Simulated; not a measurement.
# NbPd2 (Immm): a series of runs, part 2 of 2

**4. Relaxation of cell and atoms, PBEsol**

Contents of input.yaml:

```yaml
crystal:
  lattice:
    - [-1.417614195, 1.972290155, 4.22046575]
    - [1.417614195, -1.972290155, 4.22046575]
    - [1.417614195, 1.972290155, -4.22046575]
  atoms:
    - { symbol: Pd, position: [0.33342373, 0.33342373, 0.0] }
    - { symbol: Pd, position: [0.66657627, 0.66657627, 0.0] }
    - { symbol: Nb, position: [0.0, 0.0, 0.0] }
hamiltonian:
  xc: pbesol
  pseudopotentials: { kind: paw }
kpoints:
  mp_grid: { grid: [11, 11, 11] }
scf:
  occupations: { method: fermi_dirac, width: 0.05 }
output:
  forces: true
  stress: true
  eigenvalues: true
relax:
  f_tol: 0.01
  max_steps: 40
  cell: { stress_tol: 0.05 }
```

Potentials or basis: built-in PAW.

Launch:

```sh
$ dft run input.yaml --threads 2 --pin off --max-ram 5632MiB --backend cpu --events-out ev --progress --plain --runs-dir out
```

Log:

```text
Warning: RAYON_NUM_THREADS=2 ignored (pool sized by the plan → 2); use --threads N
basis.fft_grid_basis auto: the FFT boxes are laid along the combinations [[1, 0, 1], [0, 1, 1], [0, 0, 1]] of the cell's own vectors, 3.945, 2.835 and 4.869 Å long. The dense box has 27×20×36 points. Along the cell's own vectors, as sized, it would have 36×36×36, 2.40 times as many. Of the 8 symmetry operations that the crystal satisfies within crystal.symmetry.tolerance (time reversal apart; of a slab, those that keep its plane) the dense box along the cell's own vectors carries 8, and the one as laid loses 6 of those. basis.fft_grid_basis: typed keeps the cell's own vectors: state it where this run's energies or levels are differenced outside the engine with another run's, or held beside a run that keeps those vectors.
Engine: dft, aarch64-unknown-linux-gnu
Pseudopotentials: kind: paw
Pseudopotential: Pd, paw, valence charge 18, recommended cutoff 420 eV (normal), Pd.paw
Pseudopotential: Nb, paw, valence charge 13, recommended cutoff 420 eV (normal), Nb.paw
Functional definition: PBEsol
  exchange = pbesol_x
  correlation = pbesol_c
Crystal: 3 atoms, lattice volume = 47.201 Å³
Basis set: ecut = 420 eV, 941 PW (Γ), FFT grids on a1+a3, a2+a3, a3, exchange–correlation on 54×40×72 points (8 copies of the dense FFT grid, shifted against one another)
Bands: 30, of which v1, the nominal top of the filled ones, is band 25 counted from 1 (24 counted from 0)
Symmetry: 8 space group operations
Space group: Immm (ITA 71), of the structure as read, at distance tolerance 3.6e-5 Å
k-points: 216 of 1331
Non-local potential: Pd, projectors of the file, l = 0: 2, l = 1: 2, l = 2: 2, l = 3: 1
Non-local potential: Nb, projectors of the file, l = 0: 3, l = 1: 2, l = 2: 2, l = 3: 1
PAW form: soft (Blöchl's): semilocal exchange-correlation on the pseudo side does not see the compensation charge
PAW frozen core: Pd, regenerated for the run's functional, and the local potential with it (the file was generated under x = pbe(κ = 0.804, μ = 0.2195149727645171), c = pbe(β = 0.06672455060314922))
PAW frozen core: Nb, regenerated for the run's functional, and the local potential with it (the file was generated under x = pbe(κ = 0.804, μ = 0.2195149727645171), c = pbe(β = 0.06672455060314922))
PAW one-centre angular grid: Pd, 590 points (default); XC on 64 Gauss nodes
PAW one-centre angular grid: Nb, 590 points (default); XC on 64 Gauss nodes
Initial density: superposition of atomic densities (neutral atoms: chi_scale 0, normalization atom), corrected by the library's trained network
Initial wavefunctions: pseudopotential atomic-orbital guess
Functional: x = pbesol(κ = 0.804, μ = 0.12345679012345678), c = pbesol(β = 0.046)
[... 117 lines left out ...]
--- Per-component energies (eV) ---
  E_band       = -324.307374
  E_kinetic    = 1423.639425
  E_local      = -4330.710238  (includes V_loc(G=0)·N_el)
  E_nonlocal   = 555.954706
  E_hartree    = 1715.641254
  E_xc         = -512.042513
  E_vxc        = -637.752960  (∫ρ·V_xc dr)
  E_paw        = -10386.115065  (= ΣΔE_a)
  E_vpaw       = -766.721220  (= ΣTr[D̂ρ^β])
  E_aug_tail   = 0.000404  (compensation charges beyond the density's cutoff)
  E_ewald      = -6777.286547
  E_core_change = 0.793757  (= ΣΔE_core)
  E_smearing   = -0.016498  (= −TS)
  E_closure    = 0.000000  (closes the sum)
  Σ components = -18310.141314   (vs F -18310.141314, Δ=0.00e0)
--- Forces (eV/Å), atoms counted from 1 ---
  atom   1  Pd     0.00000000     0.00000000    -0.00034896
  atom   2  Pd     0.00000000     0.00000000     0.00034896
  atom   3  Nb     0.00000000     0.00000000    -0.00000000
  max |Σ_I F_I| component: 5.42e-20 eV/Å
--- Stress (GPa, compression-positive) ---
       -0.000667       0.000000       0.000000
        0.000000       0.001988       0.000000
        0.000000       0.000000       0.001392
  P = ⅓ Tr σ = 0.0009 GPa (0.009 kbar)
--- Band table (eV; the first three rows and the last of 216) ---
  k-point 0: bands = ["-64.3736", "-64.3336", "-34.7023", "-30.2232", "-30.2051", "-30.0619", "-30.0370", "-29.9721", "-29.9095", "-10.8516", "-10.7834", "-10.1781", "12.8123", "15.3722", "15.9817", "16.2782", "16.4468", "16.8315", "17.1280", "17.1468", "18.1900", "18.2913", "18.3779", "19.0175", "19.4480", "20.1196", "22.7007", "23.5829", "25.6214", "28.3964"]
  k-point 1: bands = ["-64.3712", "-64.3337", "-34.6923", "-30.2177", "-30.2054", "-30.0637", "-30.0401", "-29.9793", "-29.9256", "-10.8407", "-10.7774", "-10.2691", "13.1239", "15.5135", "16.1132", "16.2466", "16.2962", "16.8377", "16.9408", "17.1888", "18.0839", "18.0924", "18.5109", "18.7251", "20.1720", "20.2185", "22.3621", "23.3845", "26.1872", "28.3877"]
  k-point 2: bands = ["-64.3647", "-64.3340", "-34.6653", "-30.2045", "-30.2029", "-30.0722", "-30.0543", "-29.9927", "-29.9671", "-10.8123", "-10.7601", "-10.5075", "13.9263", "15.8347", "15.9012", "16.0782", "16.3215", "16.8650", "16.9155", "17.1369", "17.6719", "18.0923", "18.5328", "19.3530", "20.5764", "20.6091", "21.8025", "22.7884", "27.1690", "28.1933"]
  k-point 215: bands = ["-64.3635", "-64.3414", "-34.6971", "-30.2299", "-30.1311", "-30.1031", "-30.0524", "-29.9922", "-29.9151", "-10.8555", "-10.7700", "-10.2676", "14.5538", "14.9762", "15.0268", "15.4555", "16.0567", "16.6525", "17.1636", "17.7223", "17.9094", "18.5036", "18.6680", "19.3544", "19.6310", "22.2507", "22.4564", "22.8172", "23.1007", "25.2275"]
--- Relaxed structure (6 steps of the walk, 5 accepted, 2 SCFs on fresh bases) ---
  F+E_penalty+E_count = -18310.14131413 eV   max|allowed force component| = 3.490e-4 eV/Å   (the final SCF, on the basis selected at the relaxed cell)
  cell:  # Å, volume = 45.7740 Å³
    - [-1.401824532723607, 1.9567154013187482, 4.171935979280267]
    - [1.401824532723607, -1.9567154013187482, 4.171935979280267]
    - [1.401824532723607, 1.9567154013187482, -4.171935979280267]
  atoms:
    - { symbol: Pd, position: [0.3336617110617587, 0.3336617110617587, 0.0] }
    - { symbol: Pd, position: [0.6663382889382413, 0.6663382889382413, 0.0] }
    - { symbol: Nb, position: [-1.8196487883923687e-20, -1.8196487883923687e-20, 0.0] }
```

It took 50 s on 2 threads of Arm Neoverse V2, shared host; peak memory 0.51 GiB.

What came out:

```
Free energy                            : -18310.1413 eV
Relaxed volume                         : 15.26 Å³/atom
Relaxed cell                           : a = 4.817 Å, b = 4.817 Å, c = 4.817 Å, α = 146.16°, β = 132.06°, γ = 59.97°
Space group after relaxing (to 0.05 Å) : Immm (No. 71)
Energy gained by relaxing              : 9.7 meV/atom
Ionic steps                            : 7
Pressure after relaxing                : 0.0 GPa
Band gap on the k mesh                 : none (metal or under the smearing width)
```

Step by step:
```
step  energy change (eV)  largest force (eV/Å)  volume (Å³)
   1              0.0000                0.0680        47.20
   2             -0.0292                0.0031        45.91
   3             -0.0295                0.0026        45.78
   4             -0.0295                0.0027        45.77
   5             -0.0291                0.0027        45.77
   6             -0.0291                0.0004        45.77
   7             -0.0291                0.0003        45.77
```

Final structure:
```
Pd Nb
1.0
    -1.40182    1.95672    4.17194
     1.40182   -1.95672    4.17194
     1.40182    1.95672   -4.17194
Pd Nb
2 1
Direct
  0.33366 0.33366 0.00000
  0.66634 0.66634 0.00000
  0.00000 0.00000 0.00000
```

Caveat: the plane-wave basis is chosen anew once the cell has moved, so the energies of steps on either side of that aren't comparable; the PAW data sets come from PBE, with cores solved anew for the run's functional, which leaves a small shift of forces and pressure.

**5. Relaxation of cell and atoms, RPBE**

Edit input.yaml of step 4 so:

```diff
@@ -10,3 +10,3 @@
 hamiltonian:
-  xc: pbesol
+  xc: rpbe
   pseudopotentials: { kind: paw }
```

Potentials or basis: built-in PAW.

Launch:

```sh
$ dft run input.yaml --threads 2 --pin off --max-ram 5632MiB --backend cpu --events-out ev --progress --plain --runs-dir out
```

Log:

```text
Warning: RAYON_NUM_THREADS=2 ignored (pool sized by the plan → 2); use --threads N
basis.fft_grid_basis auto: the FFT boxes are laid along the combinations [[1, 0, 1], [0, 1, 1], [0, 0, 1]] of the cell's own vectors, 3.945, 2.835 and 4.869 Å long. The dense box has 27×20×36 points. Along the cell's own vectors, as sized, it would have 36×36×36, 2.40 times as many. Of the 8 symmetry operations that the crystal satisfies within crystal.symmetry.tolerance (time reversal apart; of a slab, those that keep its plane) the dense box along the cell's own vectors carries 8, and the one as laid loses 6 of those. basis.fft_grid_basis: typed keeps the cell's own vectors: state it where this run's energies or levels are differenced outside the engine with another run's, or held beside a run that keeps those vectors.
[... 4 set-up lines as earlier in the session ...]
Functional definition: RPBE
  parameter kappa = 0.804
  parameter beta = 0.06672455060314922
  exchange = rpbe_x(kappa = kappa, mu = beta*pi^2/3)
  correlation = pbe_c(beta = beta)
Crystal: 3 atoms, lattice volume = 47.201 Å³
[... 134 lines left out ...]
  max |Σ_I F_I| component: 0.00e0 eV/Å
--- Stress (GPa, compression-positive) ---
       -0.037689       0.000000       0.000000
        0.000000      -0.021872       0.000000
        0.000000       0.000000       0.023938
  P = ⅓ Tr σ = -0.0119 GPa (-0.119 kbar)
--- Band table (eV; the first three rows and the last of 216) ---
  k-point 0: bands = ["-65.5209", "-65.4912", "-36.2094", "-31.3320", "-31.3196", "-31.2078", "-31.1832", "-31.1189", "-31.0692", "-12.3033", "-12.2445", "-11.7356", "12.0061", "14.5800", "15.0724", "15.2890", "15.5203", "15.8698", "16.0976", "16.1034", "17.0500", "17.1440", "17.2910", "17.7915", "18.3424", "18.9116", "21.2401", "22.0261", "24.1200", "26.6552"]
  k-point 1: bands = ["-65.5192", "-65.4914", "-36.2019", "-31.3278", "-31.3197", "-31.2094", "-31.1851", "-31.1247", "-31.0814", "-12.2950", "-12.2399", "-11.8069", "12.2992", "14.7036", "15.1836", "15.2776", "15.3788", "15.8722", "15.9344", "16.1495", "16.9659", "16.9680", "17.3615", "17.5990", "18.9499", "19.0032", "20.9465", "21.8516", "24.6333", "26.6548"]
  k-point 2: bands = ["-65.5146", "-65.4917", "-36.1816", "-31.3187", "-31.3164", "-31.2160", "-31.1933", "-31.1374", "-31.1133", "-12.2734", "-12.2268", "-11.9943", "13.0621", "14.9741", "15.0109", "15.1852", "15.3595", "15.8692", "15.9341", "16.1000", "16.5892", "16.9712", "17.3779", "18.1757", "19.3185", "19.3471", "20.4454", "21.3207", "25.5598", "26.5694"]
  k-point 215: bands = ["-65.5132", "-65.4973", "-36.2045", "-31.3374", "-31.2615", "-31.2367", "-31.2004", "-31.1344", "-31.0731", "-12.3053", "-12.2347", "-11.8059", "13.7850", "14.1672", "14.1712", "14.4450", "15.1463", "15.7072", "16.1752", "16.6182", "16.8328", "17.3195", "17.4979", "18.1188", "18.4703", "20.9408", "20.9812", "21.3364", "21.6045", "23.7393"]
--- Relaxed structure (6 steps of the walk, 5 accepted, 1 SCFs on fresh bases) ---
  F+E_penalty+E_count = -18521.57814779 eV   max|allowed force component| = 1.757e-3 eV/Å   (the final SCF, on the basis selected at the relaxed cell)
  cell:  # Å, volume = 48.6782 Å³
    - [-1.4367095199998972, 1.9869886579807419, 4.262945233529233]
    - [1.4367095199998972, -1.9869886579807419, 4.262945233529233]
    - [1.4367095199998972, 1.9869886579807419, -4.262945233529233]
  atoms:
    - { symbol: Pd, position: [0.334307484603219, 0.334307484603219, 0.0] }
    - { symbol: Pd, position: [0.6656925153967808, 0.6656925153967808, 0.0] }
    - { symbol: Nb, position: [2.14076328046161e-21, 2.14076328046161e-21, 0.0] }
```

Wall time 45 s (2 threads of Arm Neoverse V2, shared host); peak memory 0.52 GiB.

What came out:

- Free energy: -18521.5781 eV
- Relaxed volume: 16.23 Å³/atom
- Relaxed cell: a = 4.918 Å, b = 4.918 Å, c = 4.918 Å, α = 146.03°, β = 132.34°, γ = 59.81°
- Space group after relaxing (to 0.05 Å): Immm (No. 71)
- Energy gained by relaxing: 8.9 meV/atom
- Ionic steps: 6
- Pressure after relaxing: 0.0 GPa
- Band gap on the k mesh: none (metal or under the smearing width)

The path:
| step | energy change (eV) | largest force (eV/Å) | volume (Å³) |
| --- | --- | --- | --- |
| 1 | 0.0000 | 0.0656 | 47.20 |
| 2 | -0.0257 | 0.0098 | 48.80 |
| 3 | -0.0260 | 0.0007 | 48.67 |
| 4 | -0.0261 | 0.0015 | 48.67 |
| 5 | -0.0261 | 0.0018 | 48.68 |
| 6 | -0.0266 | 0.0018 | 48.68 |

Final structure:
```
CELL_PARAMETERS angstrom
-1.43671 1.98699 4.26295
1.43671 -1.98699 4.26295
1.43671 1.98699 -4.26295
ATOMIC_POSITIONS crystal
Pd 0.33431 0.33431 0.00000
Pd 0.66569 0.66569 0.00000
Nb 0.00000 0.00000 0.00000
```

Levels at points of the mesh, in eV from the Fermi level:
```
           k point  band 21  band 22  band 23  band 24  band 25  band 26  band 27  band 28  band 29  band 30
(0.00, 0.00, 0.00)    -2.04    -1.95    -1.80    -1.30    -0.75    -0.18     2.15     2.93     5.03     7.56
```

Caveat: the plane-wave basis is chosen anew once the cell has moved, so the energies of steps on either side of that aren't comparable; the PAW data sets come from PBE, with cores solved anew for the run's functional, which leaves a small shift of forces and pressure.

**6. Overview**

| level | gap on the mesh (eV) | pressure (GPa) | relaxed volume (Å³/atom) |
| --- | --- | --- | --- |
| LDA | none | 0.0 | 14.91 |
| PBE | none | 0.0 | 15.89 |
| PBEsol | none | 0.0 | 15.26 |
| RPBE | none | 0.0 | 16.23 |

Alike in all rows: task relaxation of cell and atoms; potentials or basis built-in PAW; no spin polarisation; cell relaxed; k mesh 11 × 11 × 11; cutoff (eV) 420; smearing fermi-dirac 0.05 eV.

Caveats: the plane-wave basis is chosen anew once the cell has moved, so the energies of steps on either side of that aren't comparable; the PAW data sets come from PBE, with cores solved anew for the run's functional, which leaves a small shift of forces and pressure (some runs).

Absolute energies hang on the potentials; compare differences alone.
